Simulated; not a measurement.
# Random displacements in GaP

Method: DFT PBE, scalar-relativistic, plane waves, PAW. The runs took a 420 eV cutoff, a Γ-centred 6×6×6 mesh and Gaussian smearing (0.05 eV). No spin polarisation. Energies are free energies at this smearing, counted from the undisturbed cell; pressure is positive in compression.

The undisturbed cell (relaxed at this level):

```
CELL_PARAMETERS angstrom
5.50507 0.00000 0.00000
0.00000 -5.50507 0.00000
0.00000 0.00000 -5.50507
ATOMIC_POSITIONS crystal
Ga 0.00000 0.00000 0.00000
Ga 0.50000 0.50000 0.00000
Ga 0.50000 0.00000 0.50000
Ga 0.00000 0.50000 0.50000
P 0.75000 0.75000 0.75000
P 0.25000 0.25000 0.75000
P 0.25000 0.75000 0.25000
P 0.75000 0.25000 0.25000
```

The atoms are displaced (Å, in the unstrained cell):

```tsv
atom	ux	uy	uz
Ga1	-0.012	0.026	-0.012
Ga2	0.044	-0.016	0.016
Ga3	-0.029	0.020	0.015
Ga4	0.015	-0.024	-0.017
P5	-0.047	-0.008	-0.057
P6	0.030	-0.018	0.003
P7	0.002	0.005	0.017
P8	-0.003	0.016	0.035
```

Strain (Voigt, engineering shear): (0.0125, 0.0008, 0.0151, 0.0233, 0.0002, 0.0140).

Question: What are the energy change, the stress and the forces?

Answer: ΔE = 20.6 meV/atom; stress (xx, yy, zz, yz, xz, xy; compression positive) (-1.95, -1.03, -2.11, -2.02, 0.07, -1.22) GPa; gap on the mesh 1.27 eV.
| atom | Fx (eV/Å) | Fy | Fz |
| --- | --- | --- | --- |
| Ga1 | 0.12 | -0.39 | 0.14 |
| Ga2 | -0.68 | 0.49 | -0.48 |
| Ga3 | 0.07 | -0.27 | -0.10 |
| Ga4 | -0.40 | 0.23 | -0.03 |
| P5 | 0.76 | -0.27 | 0.99 |
| P6 | -0.22 | 0.21 | -0.02 |
| P7 | 0.10 | 0.12 | -0.01 |
| P8 | 0.25 | -0.13 | -0.50 |

Cost: 1 run of about 2.1 core-minutes, on Intel Xeon Platinum 8259CL (Skylake/Cascade Lake) (shared hosts).